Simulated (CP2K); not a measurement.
# SnSe (Fm-3m) in CP2K: reference runs

How does SnSe come out in PBE? The cell is run as given and disturbed.

Program: CP2K 2026.2. These are calculated values, not measurements. Logs are shortened: lines on timing, memory, paths and dates and some standing lists are left out, and cuts for length are marked.

## 1. Starting point

The structure is cubic, space group Fm-3m (No. 225). Conventional cell: a = 6.020 Å, b = 6.020 Å, c = 6.020 Å, α = 90.00°, β = 90.00°, γ = 90.00°. Sn (site symmetry m-3m) is surrounded by 6 Se at 3.01 Å. Around Se (site symmetry m-3m) lie 6 Sn at 3.01 Å.

Measurements of this composition are mostly on another form, of space group No. 62.

## 2. Single point, PBE

Input file snse_scf.inp:

```
&GLOBAL
  PROJECT snse_scf
  RUN_TYPE ENERGY_FORCE
  PRINT_LEVEL LOW
&END GLOBAL
&FORCE_EVAL
  METHOD QS
  STRESS_TENSOR ANALYTICAL
  &DFT
    BASIS_SET_FILE_NAME BASIS_MOLOPT_UZH
    POTENTIAL_FILE_NAME POTENTIAL_UZH
    &MGRID
      CUTOFF 450
      REL_CUTOFF 60
      NGRIDS 4
    &END MGRID
    &QS
      METHOD GPW
      EPS_DEFAULT 1.0E-10
    &END QS
    &KPOINTS
      SCHEME MONKHORST-PACK 8 8 8
      GAMMA_CENTERED T
      SYMMETRY T
      SYMMETRY_BACKEND SPGLIB
    &END KPOINTS
    &SCF
      SCF_GUESS ATOMIC
      EPS_SCF 1.0E-6
      MAX_SCF 100
      ADDED_MOS 10
      CHOLESKY OFF
      EPS_EIGVAL 1.0E-7
      &DIAGONALIZATION ON
        ALGORITHM STANDARD
      &END DIAGONALIZATION
      &MIXING ON
        METHOD BROYDEN_MIXING
        ALPHA 0.4
        BETA 1.5
        NBUFFER 8
      &END MIXING
      &SMEAR ON
        METHOD FERMI_DIRAC
        ELECTRONIC_TEMPERATURE [K] 580.226
      &END SMEAR
    &END SCF
    &XC
      &XC_FUNCTIONAL PBE
      &END XC_FUNCTIONAL
    &END XC
    &PRINT
      &KPOINTS ON
      &END KPOINTS
      &MULLIKEN ON
      &END MULLIKEN
      &MO ON
        ENERGIES T
        OCCUPATION_NUMBERS T
        &EACH
          QS_SCF 0
        &END EACH
        ADD_LAST NUMERIC
      &END MO
      &LOWDIN ON
      &END LOWDIN
      &HIRSHFELD ON
        SHAPE_FUNCTION DENSITY
      &END HIRSHFELD
      &E_DENSITY_CUBE ON
        STRIDE 1
      &END E_DENSITY_CUBE
      &V_HARTREE_CUBE ON
        STRIDE 1
      &END V_HARTREE_CUBE
      &ELF_CUBE ON
        STRIDE 1
      &END ELF_CUBE
    &END PRINT
  &END DFT
  &SUBSYS
    &CELL
      A 4.2567828227 0.0000000000 0.0000000000
      B 2.1283914114 3.6864820629 0.0000000000
      C 2.1283914114 1.2288273543 3.4756486205
      PERIODIC XYZ
    &END CELL
    &COORD
      SCALED
      Sn  0.0000000000 0.0000000000 0.0000000000
      Se  0.5000000000 0.5000000000 0.5000000000
    &END COORD
    &KIND Sn
      BASIS_SET TZVP-MOLOPT-PBE-GTH-q4
      POTENTIAL GTH-PBE-q4
    &END KIND
    &KIND Se
      BASIS_SET TZVP-MOLOPT-PBE-GTH-q6
      POTENTIAL GTH-PBE-q6
    &END KIND
    &PRINT
      &ATOMIC_COORDINATES ON
      &END ATOMIC_COORDINATES
      &CELL ON
      &END CELL
    &END PRINT
  &END SUBSYS
  &PRINT
    &FORCES ON
    &END FORCES
    &STRESS_TENSOR ON
    &END STRESS_TENSOR
  &END PRINT
&END FORCE_EVAL
```

Potentials or basis: POTENTIAL_UZH Sn GTH-PBE-q4, Se GTH-PBE-q6; TZVP-MOLOPT-PBE-GTH basis.

On the command line:

```console
$ OMP_NUM_THREADS=1 cp2k.psmp -i snse_scf.inp -o snse_scf.out
```

snse_scf.out:

```text

 CP2K| version string:                                       CP2K version 2026.2
 CP2K| Input file name                                              snse_scf.inp

 GLOBAL| Force Environment number                                              1
 GLOBAL| Basis set file name                                    BASIS_MOLOPT_UZH
 GLOBAL| Potential file name                                       POTENTIAL_UZH
 GLOBAL| MM Potential file name                                     MM_POTENTIAL
 GLOBAL| Coordinate file name                                      __STD_INPUT__
 GLOBAL| Method name                                                        CP2K
 GLOBAL| Project name                                                   snse_scf
 GLOBAL| Run type                                                   ENERGY_FORCE
 GLOBAL| FFT library                                                       FFTW3
[... 6 lines left out ...]
 GLOBAL| Total number of message passing processes                             1
 GLOBAL| Number of threads for this process                                    1
 GLOBAL| CPU model name                          Intel(R) Xeon(R) Platinum 8488C

 CELL| Volume [angstrom^3]:                                            54.541802
 CELL| Vector a [angstrom]:       4.257     0.000     0.000   |a| =     4.256783
 CELL| Vector b [angstrom]:       2.128     3.686     0.000   |b| =     4.256783
 CELL| Vector c [angstrom]:       2.128     1.229     3.476   |c| =     4.256783
 CELL| Angle (b,c), alpha [degree]:                                    60.000000
 CELL| Angle (a,c), beta  [degree]:                                    60.000000
 CELL| Angle (a,b), gamma [degree]:                                    60.000000
 CELL| Numerically orthorhombic:                                              NO
 CELL| Periodicity                                                           XYZ

 CELL_REF| Volume [angstrom^3]:                                        54.541802
 CELL_REF| Vector a [angstrom     4.257     0.000     0.000   |a| =     4.256783
 CELL_REF| Vector b [angstrom     2.128     3.686     0.000   |b| =     4.256783
 CELL_REF| Vector c [angstrom     2.128     1.229     3.476   |c| =     4.256783
 CELL_REF| Angle (b,c), alpha [degree]:                                60.000000
 CELL_REF| Angle (a,c), beta  [degree]:                                60.000000
 CELL_REF| Angle (a,b), gamma [degree]:                                60.000000
 CELL_REF| Numerically orthorhombic:                                          NO
 CELL_REF| Periodicity                                                       XYZ
[... 12 lines left out ...]
                             - Atoms:                                          2
                             - Shell sets:                                     2
                             - Shells:                                        14
                             - Primitive Cartesian functions:                  8
                             - Cartesian basis functions:                     36
                             - Spherical basis functions:                     34

  Maximum angular momentum of- Orbital basis functions:                        2
                             - Local part of the GTH pseudopotential:          0
                             - Non-local part of the GTH pseudopotential:      4

 MODULE QUICKSTEP: ATOMIC COORDINATES IN ANGSTROM

   Atom Kind Element         X             Y             Z       Z(eff)     Mass
      1    1 Sn   50      0.000000      0.000000      0.000000   4.0000 118.7100
      2    2 Se   34      4.256783      2.457655      1.737824   6.0000  78.9600

 SCF PARAMETERS         Density guess:                                    ATOMIC
                        --------------------------------------------------------
                        max_scf:                                             100
[... 7 lines left out ...]
                        --------------------------------------------------------
                        level_shift [a.u.]:                             0.000000
                        added MOs                                        10    0
                        --------------------------------------------------------
                        Mixing method:                            BROYDEN_MIXING
[... 11 lines left out ...]
 *******************************************************************************
 BRILLOUIN| K-point scheme                                        Monkhorst-Pack
 BRILLOUIN| K-Point grid                                             8    8    8
 BRILLOUIN| Gamma-centered k-point mesh                                     ON
 BRILLOUIN| K-point symmetry accuracy                               0.100000E-05
 BRILLOUIN| K-Point point group symmetrization                                ON
 BRILLOUIN| Symmetry backend                                             SPGLIB
 BRILLOUIN| Symmetry reduction method                                    SPGLIB
 BRILLOUIN| Wavefunction type                                            COMPLEX
 BRILLOUIN| List of Kpoints [2 Pi/Bohr]                                       29
 BRILLOUIN| Number           Weight            X              Y              Z
 BRILLOUIN|     1           0.01562       -0.37500       -0.37500       -0.37500
[... 35 lines left out ...]

 Number of orbital functions:                                                 34
 Number of independent orbital functions:                                     34

 SCF WAVEFUNCTION OPTIMIZATION

  Step     Update method      Time    Convergence         Total energy    Change
  ------------------------------------------------------------------------------
     1 NoMix/Diag. 0.40E+00    1.2     0.51593078       -12.9975630568 -1.30E+01
     2 Broy./Diag. 0.40E+00    1.3     0.03470278       -12.7627138322  2.35E-01
     3 Broy./Diag. 0.40E+00    1.3     0.08506047       -12.8640511957 -1.01E-01
     4 Broy./Diag. 0.40E+00    1.4     0.01152579       -12.9852711716 -1.21E-01
     5 Broy./Diag. 0.40E+00    1.2     0.00628347       -12.9595899940  2.57E-02
     6 Broy./Diag. 0.40E+00    1.2     0.00184304       -12.9551560600  4.43E-03
     7 Broy./Diag. 0.40E+00    1.3     0.00028649       -12.9519025462  3.25E-03
     8 Broy./Diag. 0.40E+00    1.2     0.00023230       -12.9517990544  1.03E-04
     9 Broy./Diag. 0.40E+00    1.3     0.00003902       -12.9517724306  2.66E-05
    10 Broy./Diag. 0.40E+00    1.3     0.00006646       -12.9517789932 -6.56E-06
    11 Broy./Diag. 0.40E+00    1.3     0.00002160       -12.9517472581  3.17E-05
    12 Broy./Diag. 0.40E+00    1.2     0.00000426       -12.9517346268  1.26E-05
    13 Broy./Diag. 0.40E+00    1.3     0.00000061       -12.9517312666  3.36E-06

  *** SCF run converged in    13 steps ***

  Electronic density on regular grids:         -9.9999999999        0.0000000001
  Core density on regular grids:                9.9999999971       -0.0000000029
  Total charge density on r-space grids:       -0.0000000029
  Total charge density g-space grids:          -0.0000000029

  Overlap energy of the core charge distribution:               0.00000000001691
  Self energy of the core charge distribution:                -27.35577019872872
  Core Hamiltonian energy:                                      6.01216827651166
  Hartree energy:                                              11.47665363801384
  Exchange-correlation energy:                                 -3.08478126001578
  Electronic entropic energy:                                  -0.00000172235067
  Fermi energy:                                                 0.17702877872905

  Total energy:                                               -12.95173126655143
  Total energy (extrapolated to T->0):                        -12.95173040537610

 MO| EIGENVALUES AND OCCUPATION NUMBERS FOR K POINT 1
 MO|
 MO|  Index      Eigenvalue [a.u.]        Eigenvalue [eV]             Occupation
 MO|      1              -0.315225              -8.577710               2.000000
 MO|      2              -0.115956              -3.155331               2.000000
 MO|      3               0.092248               2.510206               2.000000
 MO|      4               0.092248               2.510206               2.000000
 MO|      5               0.152312               4.144609               1.999997
 MO|      6               0.209148               5.691219               0.000000
 MO|      7               0.225335               6.131679               0.000000
 MO|      8               0.225335               6.131680               0.000000
 MO|      9               0.486022              13.225322               0.000000
 MO|     10               0.563032              15.320891               0.000000
 MO|     11               0.563032              15.320892               0.000000
 MO|     12               0.641826              17.464979               0.000000
 MO|     13               0.737544              20.069585               0.000000
[... 268 lines left out ...]
 MO|      4               0.060711               1.652020               2.000000
 MO|      5               0.129617               3.527069               2.000000
 MO|      6               0.218249               5.938853               0.000000
 MO|      7               0.272055               7.402984               0.000000
 MO|      8               0.323465               8.801932               0.000000
 MO|      9               0.438666              11.936718               0.000000
 MO|     10               0.571206              15.543305               0.000000
 MO|     11               0.604754              16.456199               0.000000
 MO|     12               0.630082              17.145392               0.000000
 MO|     13               0.673107              18.316179               0.000000
 MO|     14               0.765207              20.822354               0.000000
 MO|     15               0.768993              20.925362               0.000000
 MO| Sum:                                                              10.000000
 MO| E(Fermi):            0.177029 a.u.          4.817198 eV

 [... the levels of further k-points ...]

 The electron density is written in Cube    file format to the file:

 snse_scf-ELECTRON_DENSITY-1_0.cube

 !-----------------------------------------------------------------------------!
                     Mulliken Population Analysis

 #  Atom  Element  Kind  Atomic population                           Net charge
       1     Sn       1          3.551376                              0.448624
       2     Se       2          6.448624                             -0.448624
 # Total charge                             10.000000                 -0.000000

 !-----------------------------------------------------------------------------!

 !-----------------------------------------------------------------------------!
                           Hirshfeld Charges

  #Atom  Element  Kind  Ref Charge     Population                    Net charge
      1       Sn     1       4.000          3.810                         0.190
      2       Se     2       6.000          6.190                        -0.190

  Total Charge                                                           -0.000
 !-----------------------------------------------------------------------------!

 LOWDIN POPULATION ANALYSIS

 #  Atom  Element  Kind  Atomic population                           Net charge
       1     Sn       1          3.924609                              0.075391
       2     Se       2          6.075391                             -0.075391
 # Total charge                             10.000000                 -0.000000

               ----- ELF is computed on the real space grid -----

 ELF is written in Cube    file format to the file:

 snse_scf-ELF_S1-1_0.cube

 ENERGY| Total FORCE_EVAL ( QS ) energy [hartree]            -12.951731030521429

 FORCES| Atomic forces [hartree/bohr]
 FORCES|   Atom     x               y               z               |f|
 FORCES|      1 -2.03326836E-15  1.80255645E-16  1.75176415E-15   2.68986058E-15
 FORCES|      2  1.65665867E-15  9.31917118E-15 -4.40381026E-15   1.04395888E-14
 FORCES| Sum    -3.76609680E-16  9.49942683E-15 -2.65204612E-15
 FORCES| Total atomic force                                       9.86986796E-15

 STRESS| Analytical stress tensor [bar]
 STRESS|                        x                   y                   z
 STRESS|      x        1.53452317738E+04  -2.46062518403E-02  -1.07667500240E-02
 STRESS|      y       -2.46062518403E-02   1.53452537704E+04  -4.69885407979E-02
 STRESS|      z       -1.07667500240E-02  -4.69885407979E-02   1.53452086387E+04
 STRESS| 1/3 Trace                                             1.53452313943E+04
 STRESS| Determinant                                           3.61343564961E+12

 STRESS| Eigenvectors and eigenvalues of the analytical stress tensor [bar]
 STRESS|                        1                   2                   3
 STRESS| Eigenvalues   1.53451707178E+04   1.53452357055E+04   1.53452877596E+04
 STRESS|      x           0.351824257875      0.892868956566     -0.281077779222
 STRESS|      y           0.537729143746      0.053005194559      0.841449830540
 STRESS|      z           0.766203014571     -0.447186175715     -0.461473146252
```

Wall time 23 s (1 thread of Intel Xeon Platinum 8488C (Sapphire Rapids), shared host); peak memory 0.35 GiB.

Results:

* Free energy: -352.4345 eV
* Pressure: 1.5 GPa
* Band gap on the k mesh: 0.58 eV, direct
* Mulliken charges: Sn +0.45; Se -0.45 e
* Hirshfeld charges: Sn +0.19; Se -0.19 e

Caveat: Mulliken charges move with the basis; spin-orbit coupling is left out, which moves the levels of the heavy elements; the basis of atomic orbitals isn't converged, which shifts pressures, moduli and gaps. A k mesh can miss the band edges.

## 3. Single point, PBE (atoms moved at random, drawn with an rms of 0.05 Å)

snse_scf.inp: that of step 2 with these lines changed.

```diff
@@ -14,3 +14,3 @@
       REL_CUTOFF 60
-      NGRIDS 4
+      NGRIDS 5
     &END MGRID
@@ -69,11 +69,2 @@
       &END HIRSHFELD
-      &E_DENSITY_CUBE ON
-        STRIDE 1
-      &END E_DENSITY_CUBE
-      &V_HARTREE_CUBE ON
-        STRIDE 1
-      &END V_HARTREE_CUBE
-      &ELF_CUBE ON
-        STRIDE 1
-      &END ELF_CUBE
     &END PRINT
@@ -82,5 +73,4 @@
     &CELL
-      A 4.2567828227 0.0000000000 0.0000000000
-      B 2.1283914114 3.6864820629 0.0000000000
-      C 2.1283914114 1.2288273543 3.4756486205
+      ABC 4.2567828227 4.2567828228 4.2567828227
+      ALPHA_BETA_GAMMA 59.9999999996 59.9999999995 59.9999999997
       PERIODIC XYZ
@@ -89,4 +79,4 @@
       SCALED
-      Sn  0.0000000000 0.0000000000 0.0000000000
-      Se  0.5000000000 0.5000000000 0.5000000000
+      Sn  -0.0184030000 0.0023140000 0.0063990000
+      Se  0.4963780000 0.5051110000 0.5036250000
     &END COORD
```

Potentials or basis: POTENTIAL_UZH Sn GTH-PBE-q4, Se GTH-PBE-q6; TZVP-MOLOPT-PBE-GTH basis.

On the command line:

```console
$ OMP_NUM_THREADS=1 cp2k.psmp -i snse_scf.inp -o snse_scf.out
```

It took 26 s on 1 thread of Intel Xeon Platinum 8488C (Sapphire Rapids), shared host; peak memory 0.37 GiB.

It converged, with:

| Property | Result |
| --- | --- |
| Free energy | -352.4339 eV |
| Pressure | 1.6 GPa |
| Largest force | 0.022 eV/Å |
| Band gap on the k mesh | 0.57 eV, direct |
| Mulliken charges | Sn +0.45; Se -0.45 e |
| Hirshfeld charges | Sn +0.19; Se -0.19 e |

Forces on the atoms (eV/Å):
```
Sn   0.021  0.002 -0.003
Se  -0.021 -0.002  0.003
```

Stress tensor (GPa, compression positive):
```
 1.65  0.01 -0.02
 0.01  1.57 -0.02
-0.02 -0.02  1.58
```

Levels at points of the mesh, in eV from the valence-band top:
```
           k point  band 1  band 2  band 3  band 4  band 5  band 6  band 7  band 8  band 9  band 10
(0.00, 0.00, 0.00)  -13.89   -5.09   -2.18   -2.17   -2.17    4.32    4.32    4.36    7.01     7.05
(0.00, 0.00, 0.50)  -12.95   -8.09   -2.00   -2.00    0.00    0.57    1.27    1.29    9.60    11.82
(0.00, 0.50, 0.00)  -12.95   -8.09   -2.00   -2.00    0.00    0.57    1.27    1.29    9.60    11.82
(0.00, 0.50, 0.50)  -12.72   -6.04   -5.52   -3.66   -3.64    3.70    5.43    5.51    6.10    10.84
(0.50, 0.00, 0.00)  -12.95   -8.08   -2.00   -1.99   -0.03    0.60    1.26    1.28    9.60    11.85
(0.50, 0.00, 0.50)  -12.72   -6.07   -5.49   -3.65   -3.65    3.72    5.44    5.48    6.10    10.85
(0.50, 0.50, 0.00)  -12.72   -6.10   -5.46   -3.65   -3.65    3.75    5.43    5.45    6.11    10.85
(0.50, 0.50, 0.50)  -12.95   -8.08   -2.00   -1.99   -0.03    0.60    1.26    1.28    9.60    11.85
```

Caveat: Mulliken charges move with the basis; spin-orbit coupling is left out, which moves the levels of the heavy elements; the basis of atomic orbitals isn't converged, which shifts pressures, moduli and gaps. A k mesh can miss the band edges.
